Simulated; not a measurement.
# NaTiO2 (R-3m): notebook, part 2 of 2

### 3 Relaxation of cell and atoms, PBEsol, target pressure 2 GPa, at which the enthalpy is minimised

input.yaml

```yaml
crystal:
  lattice:
    - [1.50659145, 0.8698309792, 5.3990454898]
    - [-1.50659145, 0.8698309792, 5.3990454898]
    - [0.0, -1.7396619584, 5.3990454898]
  atoms:
    - { symbol: Ti, position: [0.5, 0.5, 0.5] }
    - { symbol: Na, position: [0.0, 0.0, 0.0] }
    - { symbol: O, position: [0.23619639, 0.23619639, 0.23619639] }
    - { symbol: O, position: [0.76380361, 0.76380361, 0.76380361] }
hamiltonian:
  xc: pbesol
  pseudopotentials: { kind: paw }
kpoints:
  mp_grid: { grid: [10, 10, 10] }
scf:
  occupations: { method: fermi_dirac, width: 0.05 }
output:
  forces: true
  stress: true
  eigenvalues: true
  write_density: true
  write_potential: true
  elf: true
  volumetric_format: npy
relax:
  f_tol: 0.01
  max_steps: 40
  cell: { stress_tol: 0.05, p_target: 2.0 }
```

Potentials or basis: built-in PAW.

Run with:

```bash
$ dft run input.yaml --threads 2 --pin off --max-ram 5632MiB --backend cpu --events-out ev --progress --plain --runs-dir out
```

The log of the run:

```text
Warning: RAYON_NUM_THREADS=2 ignored (pool sized by the plan → 2); use --threads N
basis.fft_grid_basis auto: the FFT boxes are laid along the combinations [[1, -1, 0], [0, 1, 0], [0, -1, 1]] of the cell's own vectors, 3.013, 5.672 and 3.013 Å long. The dense box has 24×40×24 points. Along the cell's own vectors, as sized, it would have 40×40×40, 2.78 times as many. Of the 12 symmetry operations that the crystal satisfies within crystal.symmetry.tolerance (time reversal apart; of a slab, those that keep its plane) the dense box along the cell's own vectors carries 12, and the one as laid loses 8 of those. basis.fft_grid_basis: typed keeps the cell's own vectors: state it where this run's energies or levels are differenced outside the engine with another run's, or held beside a run that keeps those vectors. Those combinations have planes normal to reciprocal vector 3, as the cell's own vectors have. Each planar average written beside output.write_density, output.write_potential has a row for each plane of the box: 24. The volumetric files lie along those combinations, not along the cell's own vectors: a cube or XSF file states them, and fields.json those of NumPy files.
Engine: dft, x86_64-unknown-linux-gnu
Pseudopotentials: kind: paw
Pseudopotential: Ti, paw, valence charge 12, recommended cutoff 420 eV (normal), Ti.paw
Pseudopotential: Na, paw, valence charge 9, recommended cutoff 420 eV (normal), Na.paw
Pseudopotential: O, paw, valence charge 6, recommended cutoff 420 eV (normal), O.paw
Functional definition: PBEsol
  exchange = pbesol_x
  correlation = pbesol_c
Crystal: 4 atoms, lattice volume = 42.452 Å³
Basis set: ecut = 420 eV, 799 PW (Γ), FFT grids on a1−a2, a2, −a2+a3, exchange–correlation on 48×80×48 points (8 copies of the dense FFT grid, shifted against one another)
Bands: 21, of which v1, the nominal top of the filled ones, is band 17 counted from 1 (16 counted from 0)
Symmetry: 12 space group operations
Space group: R-3m (ITA 166), of the structure as read, at distance tolerance 3.5e-5 Å
k-points: 116 of 1000
Non-local potential: Ti, projectors of the file, l = 0: 3, l = 1: 2, l = 2: 3, l = 3: 1
Non-local potential: Na, projectors of the file, l = 0: 3, l = 1: 2, l = 2: 1
Non-local potential: O, projectors of the file, l = 0: 2, l = 1: 2, l = 2: 1
PAW form: soft (Blöchl's): semilocal exchange-correlation on the pseudo side does not see the compensation charge
PAW frozen core: Ti, regenerated for the run's functional, and the local potential with it (the file was generated under x = pbe(κ = 0.804, μ = 0.2195149727645171), c = pbe(β = 0.06672455060314922))
PAW frozen core: Na, regenerated for the run's functional, and the local potential with it (the file was generated under x = pbe(κ = 0.804, μ = 0.2195149727645171), c = pbe(β = 0.06672455060314922))
PAW frozen core: O, regenerated for the run's functional, and the local potential with it (the file was generated under x = pbe(κ = 0.804, μ = 0.2195149727645171), c = pbe(β = 0.06672455060314922))
PAW one-centre angular grid: Ti, 590 points (default); XC on 64 Gauss nodes
PAW one-centre angular grid: Na, 110 points (default); XC on 64 Gauss nodes
PAW one-centre angular grid: O, 110 points (default); XC on 64 Gauss nodes
Initial density: superposition of atomic densities (neutral atoms: chi_scale 0, normalization atom), corrected by the library's trained network
Initial wavefunctions: pseudopotential atomic-orbital guess
Functional: x = pbesol(κ = 0.804, μ = 0.12345679012345678), c = pbesol(β = 0.046)
SCF iter   1: F=—  HF=-5076.456766 eV  |F-HF|=—  |Δ(HF+E_count)|=         —  Δρ=1.68e-2  dr2=9.68e-2  ethr=1.77e-3  ⟨swp⟩=5.4  Hψ=9702  notcnv=0
preconditioner: auto → LDOS  [metal: Δε(μ)=0.009 eV  Ē_g=14.508 eV  σ=0.050 eV  W_gap=0.04  n_scr=16 (ndim 8)  ℏωp=27.3 eV  f_vac=0.034  D(μ)=2.32/eV (n_scr^D=28)  β→1.0]
SCF iter   2: F=—  HF=-5076.443916 eV  |F-HF|=—  |Δ(HF+E_count)|=   1.29e-2  Δρ=1.29e-2  dr2=4.32e-2  ethr=2.93e-4  ⟨swp⟩=2.0  Hψ=4872  notcnv=0
SCF iter   3: F=—  HF=-5076.431340 eV  |F-HF|=—  |Δ(HF+E_count)|=   1.26e-2  Δρ=8.44e-4  dr2=3.06e-4  ethr=1.31e-4  ⟨swp⟩=2.0  Hψ=3944  notcnv=0
SCF iter   4: F=—  HF=-5076.431310 eV  |F-HF|=—  |Δ(HF+E_count)|=   2.94e-5  Δρ=1.69e-4  dr2=7.30e-6  ethr=9.26e-7  ⟨swp⟩=2.0  Hψ=3274  notcnv=0
SCF iter   5: F=—  HF=-5076.431299 eV  |F-HF|=—  |Δ(HF+E_count)|=   1.13e-5  Δρ=2.89e-5  dr2=1.57e-7  ethr=2.21e-8  ⟨swp⟩=2.0  Hψ=3981  notcnv=0
SCF iter   6: F=-5076.431299 eV  HF=-5076.431299 eV  |F-HF|=3.27e-9  |Δ(HF+E_count)|=   2.79e-7  Δρ=6.57e-6  dr2=8.81e-9  ethr=3.03e-10  ⟨swp⟩=7.9  Hψ=14210  notcnv=0
[... 60 lines left out ...]
SCF iter   2: F=—  HF=-5076.463232 eV  |F-HF|=—  |Δ(HF+E_count)|=   3.98e-6  Δρ=5.27e-6  dr2=1.14e-8  ethr=3.16e-10  ⟨swp⟩=2.0  Hψ=3803  notcnv=0
SCF iter   3: F=—  HF=-5076.463232 eV  |F-HF|=—  |Δ(HF+E_count)|=  3.18e-11  Δρ=2.88e-6  dr2=3.00e-9  ethr=3.45e-11  ⟨swp⟩=2.1  Hψ=3598  notcnv=0
SCF iter   4: F=—  HF=-5076.463232 eV  |F-HF|=—  |Δ(HF+E_count)|=  9.87e-10  Δρ=7.19e-7  dr2=1.65e-10  ethr=9.08e-12  ⟨swp⟩=2.0  Hψ=3372  notcnv=0
SCF iter   5: F=-5076.463232 eV  HF=-5076.463232 eV  |F-HF|=1.82e-12  |Δ(HF+E_count)|=  8.19e-12  Δρ=1.33e-7  dr2=3.78e-12  ethr=1.00e-12  ⟨swp⟩=5.9  Hψ=9960  notcnv=0
SCF 7 converged in 5 iterations: F = -5076.463232 eV  dr2 = 3.78e-12
relax step   7: F+E_penalty+E_count = -5076.46323153 eV  Δ(F+E_penalty+E_count) = +2.192e-4 eV  max|allowed force component| = 3.387e-4 eV/Å  Δτ_max = 0.0000 Å  P = +2.006 GPa  Ω = 40.773 Å³  stress off target by 9.57e-3 GPa  SCF on the basis re-selected at this cell (its energy is not comparable with the rows above)  (5 SCF iters)
basis re-selected at this cell: Δ(F+E_penalty+E_count) = +2.192e-4 eV, ΔP = -0.005 GPa vs the last step (what re-selecting the basis moved, of the pressure what is left beyond the Pulay correction that the steps carried, after the strain that the cell walked since its last selection, with what the two solves' SCF thresholds leave and, on support functions, any second-order correction that the steps lacked; it is no measure of the basis error at this ecutwfc). This SCF's stress stands 9.57e-3 GPa from its target on what of the cell is left free (relax.cell.stress_tol is 5.00e-2 GPa) and its largest allowed force component is 3.39e-4 eV/Å (relax.f_tol is 1.00e-2 eV/Å): within both
SCF converged after 5 iterations
Free energy (F): -5076.463232 eV
Harris-Foulkes:  -5076.463232 eV  (|F-HF|=1.82e-12)
Internal energy: -5076.447559 eV  (E = F + TS)
E sigma→0 (E₀):  -5076.455395 eV
Entropy (-TS):   -0.015673 eV (-3.918 meV/atom)
Fermi energy:    12.246243 eV
--- Per-component energies (eV) ---
  E_band       = -317.236433
  E_kinetic    = 747.742176
  E_local      = -2455.684511  (includes V_loc(G=0)·N_el)
  E_nonlocal   = 220.300885
  E_hartree    = 905.872163
  E_xc         = -283.909864
  E_vxc        = -362.382102  (∫ρ·V_xc dr)
  E_paw        = -1579.666118  (= ΣΔE_a)
  E_vpaw       = -278.962274  (= ΣTr[D̂ρ^β])
  E_aug_tail   = 0.005105  (compensation charges beyond the density's cutoff)
  E_ewald      = -2631.372048
  E_core_change = 0.264654  (= ΣΔE_core)
  E_smearing   = -0.015673  (= −TS)
  E_closure    = -0.000000  (closes the sum)
  Σ components = -5076.463232   (vs F -5076.463232, Δ=0.00e0)
--- Forces (eV/Å), atoms counted from 1 ---
  atom   1  Ti     0.00000000     0.00000000     0.00000000
  atom   2  Na     0.00000000     0.00000000    -0.00000000
  atom   3  O      0.00000000    -0.00000000     0.00033867
  atom   4  O     -0.00000000     0.00000000    -0.00033867
  max |Σ_I F_I| component: 9.25e-18 eV/Å
--- Stress (GPa, compression-positive) ---
        2.009565       0.000000       0.000000
        0.000000       2.009565      -0.000000
        0.000000      -0.000000       1.998727
  P = ⅓ Tr σ = 2.0060 GPa (20.060 kbar)
--- Band table (eV; the first three rows and the last of 116) ---
  k-point 0: bands = ["-45.7621", "-40.0133", "-22.1798", "-21.9153", "-21.9153", "-12.1956", "-12.0077", "-12.0077", "-8.3798", "-6.9993", "4.2829", "6.3719", "6.3719", "7.8769", "8.5363", "8.5363", "12.5020", "12.5020", "12.8919", "14.5014", "15.3687"]
  k-point 1: bands = ["-45.7539", "-40.0102", "-22.1639", "-21.9789", "-21.9276", "-12.1839", "-12.0426", "-12.0137", "-8.2525", "-7.0378", "4.4652", "6.1179", "6.4256", "8.0010", "8.0328", "8.3777", "12.4559", "12.6852", "12.9655", "14.8224", "15.2985"]
  k-point 2: bands = ["-45.7324", "-40.0023", "-22.1474", "-22.1167", "-21.9597", "-12.1540", "-12.1287", "-12.0295", "-7.9313", "-7.1248", "4.9177", "5.7516", "6.5377", "6.8645", "8.0528", "8.1042", "12.2394", "13.0949", "13.2418", "14.7629", "15.4616"]
  k-point 115: bands = ["-45.7621", "-40.0133", "-22.1786", "-21.9153", "-21.9153", "-12.2301", "-12.0077", "-12.0077", "-8.1000", "-7.2821", "5.0637", "6.4088", "6.4088", "6.6071", "8.4689", "8.4689", "12.5139", "12.5139", "13.1044", "15.4168", "15.4168"]
--- Relaxed structure (5 steps of the walk, 5 accepted, 2 SCFs on fresh bases) ---
  F+E_penalty+E_count = -5076.46323153 eV   max|allowed force component| = 3.387e-4 eV/Å   (the final SCF, on the basis selected at the relaxed cell)
  cell:  # Å, volume = 40.7726 Å³
    - [1.469863713600145, 0.8486262107191066, 5.447828675395973]
    - [-1.469863713600145, 0.8486262107191066, 5.447828675395973]
    - [5.609273338913485e-33, -1.6972524214382132, 5.447828675395973]
  atoms:
    - { symbol: Ti, position: [0.5, 0.5, 0.5] }
    - { symbol: Na, position: [-8.534581236199362e-20, -8.534581236199379e-20, -8.534581236199381e-20] }
    - { symbol: O, position: [0.23697866439469145, 0.23697866439469145, 0.23697866439469145] }
    - { symbol: O, position: [0.7630213356053085, 0.7630213356053085, 0.7630213356053085] }
```

It took 54 s on 2 threads of AMD EPYC, shared host; peak memory 0.48 GiB.

Results:

```yaml
Free_energy: -5076.4632 eV
Relaxed_volume: 10.19 Å³/atom
Relaxed_cell: a = 5.706 Å, b = 5.706 Å, c = 5.706 Å, α = 29.85°, β = 29.85°, γ = 29.85°
Space_group_after_relaxing_to_0.05_Å: R-3m (No. 166)
Energy_change_on_relaxing_the_enthalpy_is_what_falls: -8.0 meV/atom
Ionic_steps: 7
Pressure_after_relaxing: 2.0 GPa
Band_gap_on_the_k_mesh: none (metal or under the smearing width)
```

The path:
| step | energy change (eV) | largest force (eV/Å) | volume (Å³) |
| --- | --- | --- | --- |
| 1 | 0.0000 | 0.0313 | 42.45 |
| 2 | -0.0346 | 0.1637 | 41.31 |
| 3 | -0.0376 | 0.0337 | 40.90 |
| 4 | -0.0371 | 0.0057 | 40.83 |
| 5 | -0.0326 | 0.0050 | 40.83 |
| 6 | -0.0322 | 0.0003 | 40.77 |
| 7 | -0.0319 | 0.0003 | 40.77 |

Final structure:
```
Ti Na O
1.0
     1.46986    0.84863    5.44783
    -1.46986    0.84863    5.44783
     0.00000   -1.69725    5.44783
Ti Na O
1 1 2
Direct
  0.50000 0.50000 0.50000
  0.00000 0.00000 0.00000
  0.23698 0.23698 0.23698
  0.76302 0.76302 0.76302
```

Caveat: the plane-wave basis is chosen anew once the cell has moved, so the energies of steps on either side of that aren't comparable; the pressure holds a Pulay correction of +0.6 GPa for the finite cutoff; an odd number of electrons without spin polarisation forces a metal; a magnetic or distorted state may lie lower; semilocal functionals often make such compounds metallic where correlation or magnetic order opens a gap, which also shifts bond lengths; the PAW data sets come from PBE, with cores solved anew for the run's functional, which leaves a small shift of forces and pressure.
